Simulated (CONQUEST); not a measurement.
## HgF2 under changes of volume

One of the cells (14.169 Å³/atom); the others are scaled copies at fixed shape and fractional positions:

```xyz
6
Lattice="3.9174 0.0000 0.0000 0.0000 3.9174 0.0000 0.0000 0.0000 5.5400" Properties=species:S:1:pos:R:3 pbc="T T T"
Hg    0.0000    0.0000    0.0000
Hg    1.9587    1.9587    2.7700
F     0.0000    1.9587    1.3850
F     1.9587    0.0000    4.1550
F     0.0000    1.9587    4.1550
F     1.9587    0.0000    1.3850
```

```yaml
Program: CONQUEST 1.3
Functional: PBE
Potentials_or_basis: PseudoDojo NC PBE, DZP, grid of 48 × 48 × 60 points
k_mesh: 7 × 7 × 5
Occupations: fermi-dirac, width 0.05 eV
Spin: no spin polarisation
```

```csv
volume (Å³/atom),energy over the lowest point (meV/atom),pressure (GPa),gap on the mesh (eV)
13.319,67.95,14.2,0.95
13.603,45.40,11.3,0.94
13.886,?,?,?
14.169,14.80,6.2,0.93
14.453,6.18,3.6,0.92
14.736,1.61,1.7,0.91
15.019,0.00,0.1,0.91
```

Q: What does the run at 13.886 Å³/atom give?

A: Energy over the lowest point 27.95 meV/atom; pressure 8.7 GPa; gap on the mesh 0.94 eV.

Worked out: A Birch-Murnaghan fit of order 3 (a polynomial in V^(-2/3)) to the other rows has its minimum at 14.99 Å³/atom with B0 = V·E''(V) = 95 GPa and B' = 4.0. It gives 27.78 meV/atom at 13.886 Å³/atom, against the run's 27.95, and -dE/dV = 8.6 GPa, against 8.7. A straight line through the other rows of the gap, of slope -0.347 eV per unit of ln V, gives 0.93 eV, against the run's 0.94.

Energies are extrapolated to zero smearing.

Caveats: spin-orbit coupling is left out, which moves the levels of the heavy elements; an odd mesh through Γ misses points on the zone boundary, where band edges often lie; the basis of atomic orbitals isn't converged, which shifts pressures, moduli and gaps; the run breaks the cell's symmetry a little (some runs).

Time and hardware: 7 timed runs behind this (PBE equation of state) needed 37 to 39 s of wall time each (median 38 s), on one thread of AMD EPYC 9R45 (Zen 5). Launch command: `Conquest`. The hosts were shared with other jobs, which can slow a run.
